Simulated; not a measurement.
**Structures of ScF₃: which is lowest?**

Plane-wave DFT with scalar-relativistic PAW potentials, cutoff 500 eV, Γ-centred meshes chosen by cell and gap, Gaussian smearing with energies taken to zero width. Every cell was relaxed (cell and atoms) in a run of its own, within the symmetry of its start. Functional: r2SCAN.

Relaxed structures (starts from databases or built by putting these elements on another compound's sites):
A. Pm-3m, 4 atoms in the computed cell, a = 4.030 Å; sites (symmetry × multiplicity) Sc m-3m × 1, F 4/mm.m × 3; start: database
B. Pm-3n, 8 atoms in the computed cell, a = 4.200 Å; sites (symmetry × multiplicity) Sc m-3. × 2, F -4m.2 × 6; start: built

Rank them by energy. Could pressure change the order?

```tsv
structure	group	E − E(lowest) (meV/atom)	V (Å³/atom)	gap on mesh (eV)
A	Pm-3m	0.0	16.37	6.98
B	Pm-3n	563	9.26	3.34
```

A is lowest, 563 meV/atom under B. B is denser by 7.10 Å³/atom, so pressure favours it: ΔE/ΔV, with ΔE in eV and 1 eV/Å³ = 160.2 GPa, gives about 13 GPa for equal enthalpy if both cells were rigid, a rough figure since the two compress differently. Other structures may lie lower than all of these, and vibrations aren't counted.

Timing: of two timed runs behind this (r2SCAN cell relaxation; inputs of 4 to 8 atoms), the shorter took 14 s of wall time and the longer 23 s, on one thread of Arm Neoverse V1 or Arm Neoverse V2. The hosts were shared, so the times are rough. The program was a development build.
